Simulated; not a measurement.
**Strain and the gap of WN2 (P-6m2)**

A 3-atom cell of WN2 (P-6m2) from a materials database, relaxed with r2SCAN in a PAW code. The symmetry is P-6m2 (No. 187, hexagonal); conventional cell a = 2.910 Å, c = 3.893 Å, 9.52 Å³ an atom. W has 6 N at 2.09 Å and 6 W at 2.91 Å; N has 1 N at 1.42 Å and 3 W at 2.09 Å.

The axes x, y and z are those of this cell:
```
CELL_PARAMETERS angstrom
2.91002 0.00000 0.00000
-1.45501 2.52015 0.00000
0.00000 0.00000 3.89282
ATOMIC_POSITIONS crystal
W 0.66667 0.33333 0.50000
N 0.00000 0.00000 0.81805
N 0.00000 0.00000 0.18195
```

Unstrained: The PBE gap is indirect, 1.119 eV (H to k = (0.268, 0.268, -1/2)), below the direct gap of 1.407 eV at k = (0.300, 0.300, 1/2). r2SCAN gives an indirect gap of 1.245 eV, from H to k = (0.268, 0.268, -1/2); the least direct gap is 1.542 eV at k = (0.300, 0.300, 1/2). HSE06 gives an indirect gap of 1.656 eV, from H to k = (0.268, 0.268, -1/2); the least direct gap is 1.992 eV at k = (0.300, 0.300, 1/2). The lowest empty level at K lies only 5 meV higher, so the place of the conduction bottom isn't settled. Meshes: PBE 12×12×6, r2SCAN 12×12×6, HSE06 9×9×4. Strains are changes of length per length. After each strain the atoms were relaxed again with r2SCAN in this cell and within any symmetry left, so distortions that break it or need a larger cell weren't tested; points keep the names that they have in the unstrained zone. Spin-unpolarised throughout; all numbers are computed.

Changes of the least gap in eV (an overlap counts as a negative gap):
```
                                                       strain  volume change (%)  space group     PBE  r2SCAN   HSE06  energy rise, r2SCAN (meV/atom)
                           biaxial +2.93 % in x and y, z held               +5.9        P-6m2  -0.097  -0.162  -0.311                            38.8
                                      uniaxial +3.2 % along z               +3.2        P-6m2  -0.362  -0.357  -0.365                            29.8
epitaxial +4.13 % in the xy plane, free normal strain -1.51 %               +6.8        P-6m2  -0.283  -0.359  -0.535                            68.3
                            isotropic -1.91 % on every length               -5.6        P-6m2  +0.189  +0.177  +0.075                            40.1
```

Biaxial +2.93 % in x and y, z held. HSE06: the gap goes from 1.656 to 1.345 eV (-0.311 eV); the edges go from H → (0.268, 0.268, -1/2) to H → K. Stress change with r2SCAN, compression positive: xx -20.86, yy -20.86, zz -10.01 GPa.

Uniaxial +3.2 % along z, other directions held. HSE06: the gap goes from 1.656 to 1.291 eV (-0.365 eV). Stress change with r2SCAN, compression positive: xx -5.45, yy -5.45, zz -30.48 GPa.

Epitaxial +4.13 % in the xy plane, free normal strain -1.51 %. HSE06: the gap goes from 1.656 to 1.121 eV (-0.535 eV); the edges go from H → (0.268, 0.268, -1/2) to H → K. Stress change with r2SCAN, compression positive: xx -25.92, yy -25.92, zz -0.01 GPa.

Isotropic -1.91 % on every length. HSE06: the gap goes from 1.656 to 1.731 eV (+0.075 eV); the edges go from H → (0.268, 0.268, -1/2) to H → K. Stress change with r2SCAN, compression positive: xx +22.26, yy +22.26, zz +31.38 GPa.

No spin-orbit coupling is included; it can move band edges with weight on the heavy atoms by tenths of an eV.

Where an edge lies off the special points, it is a point of the mesh or the k point where a search put PBE's edge or least direct gap, reused for the other functionals, whose own edges may lie a little apart.

Coordinates of k points refer to the reciprocal vectors of the primitive cell of the runs.

The meshes of the hybrids are coarse, so their gaps aren't converged to the digits shown.

Wall time of the runs with 3 atoms in the input: PBE single point (5 runs), 1.4 to 2 s each; r2SCAN single point (5 runs), 2.9 to 3.7 s each; HSE06 single point (5 runs), 32 to 40 s each. They ran on 4 threads of Arm Neoverse V1. Launch command: `dft run input.yaml --threads 4 --pin off --max-ram 4608MiB --backend cpu --events-out ev --progress --plain --runs-dir out`. The times give a sense of scale, and aren't a controlled comparison. The hosts were shared, so the times are rough. The program was a development build.
